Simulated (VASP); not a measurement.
# Find the fault: GaSb, vacuum levels of a slab or layer

GaSb, slab, 4 atoms in the cell. RPBE; PAW potentials Sb, Ga_d (PBE set).

The run ends normally, but its results are wrong: face levels off by up to 2.135 eV; energy lower by 47.3 meV/atom; forces off by up to 0.451 eV/Å.

The input:

INCAR:
```
SYSTEM = GaSb
PREC = Accurate
ENCUT = 370
EDIFF = 1E-7
ISMEAR = 0
SIGMA = 0.1
LREAL = .False.
LASPH = .True.
ALGO = Normal
NELM = 150
LWAVE = .False.
LCHARG = .False.
GGA = RP
KPAR = 4
LVHAR = .True.
LVACPOTAV = .True.
LDIPOL = .True.
IDIPOL = 3
DIPOL = 0.5 0.5 0.5
AMIN = 0.01
```

KPOINTS:
```
Automatic mesh
0
Gamma
  6 6 1
  0 0 0
```

POSCAR:
```
GaSb
1.0
    4.4417320042      0.0000000000      0.0000000000
   -2.2208660020      3.8466527524      0.0000000000
    0.0000000000      0.0000000000      7.5333237447
Sb Ga
2 2
Direct
    0.7500000000      0.8750000000      0.1991152977
    0.4166666666      0.2083333333      0.6805308213
    0.4166666667      0.2083333333      0.3194691787
    0.0833333333      0.5416666667      0.8008847023
```

Commands:
```
cat potpaw_PBE.64/Sb/POTCAR potpaw_PBE.64/Ga_d/POTCAR > POTCAR
mpirun -np 4 vasp_std > vasp.out
```

## Answer

Cause: vacuum far too thin for the dipole correction (3 Å).

Vacuum (Å): 3 becomes 15.

Changes that mend it:
```
(POSCAR)
-    0.0000000000      0.0000000000      7.5333237447
+    0.0000000000      0.0000000000     19.5333237447
-    0.7500000000      0.8750000000      0.1991152977
-    0.4166666666      0.2083333333      0.6805308213
-    0.4166666667      0.2083333333      0.3194691787
-    0.0833333333      0.5416666667      0.8008847023
+    0.7500000000      0.8750000000      0.3839592328
+    0.4166666666      0.2083333333      0.5696244603
+    0.4166666667      0.2083333333      0.4303755397
+    0.0833333333      0.5416666667      0.6160407672
```

The working inputs serve as the yardstick here. Their own meshes and cutoffs needn't be converged.

Run times: 3 timed runs behind this needed 9.4 s to 20 min of wall time each, on 4 MPI ranks of Intel Xeon Platinum 8488C (Sapphire Rapids). For example: RPBE relaxation, 20 min. The hosts were shared with other jobs, which can slow a run.
